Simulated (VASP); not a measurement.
NbRu:

```
Ru Nb
1.0
     3.18400    0.00000    0.00000
     0.00000    3.18400    0.00000
     0.00000    0.00000    3.18400
Ru Nb
1 1
Direct
  0.50000 0.50000 0.50000
  0.00000 0.00000 0.00000
```

```yaml
Program: VASP 6.6.1
Task: single point
Functional: PBEsol
Potentials_or_basis: VASP PAW PBE potentials, release 64 (Ru_pv, Nb_sv)
Cutoff: 520 eV
k_mesh: 8 × 8 × 8
Occupations: fermi-dirac, width 0.05 eV
Spin: no spin polarisation
```

On this cell: pressure -9.9 GPa; largest force zero by symmetry; band gap on the k mesh none (metal or under the smearing width).

The same run follows on a disturbed copy (atoms moved at random, drawn with an rms of 0.05 Å):

```xyz
2
Lattice="3.1840 0.0000 0.0000 0.0000 3.1840 0.0000 0.0000 0.0000 3.1840" Properties=species:S:1:pos:R:3 pbc="T T T"
Ru    1.6034    1.6182    1.6221
Nb    0.0270   -0.0003    0.0030
```

**Question.** What does the disturbed cell give?

**Answer.** The energy (extrapolated to zero smearing) moves by +0.7 meV/atom; pressure -9.8 GPa; largest force 0.071 eV/Å; band gap on the k mesh none (metal or under the smearing width).

Forces on the atoms (eV/Å):
```
Ru   0.027 -0.046 -0.047
Nb  -0.027  0.046  0.047
```

Caveats: the PAW data sets were made with another functional, which shifts forces and pressure a little.

Cost: of two timed runs behind this (PBEsol single point; inputs of 2 atoms), the shorter needed 14 s of wall time and the longer 1.8 min, on one MPI rank of Intel Xeon Platinum 8259CL (Skylake/Cascade Lake). Launch command: `mpirun -np 1 vasp_std > vasp.out`. The hosts were shared with other jobs, which can slow a run.
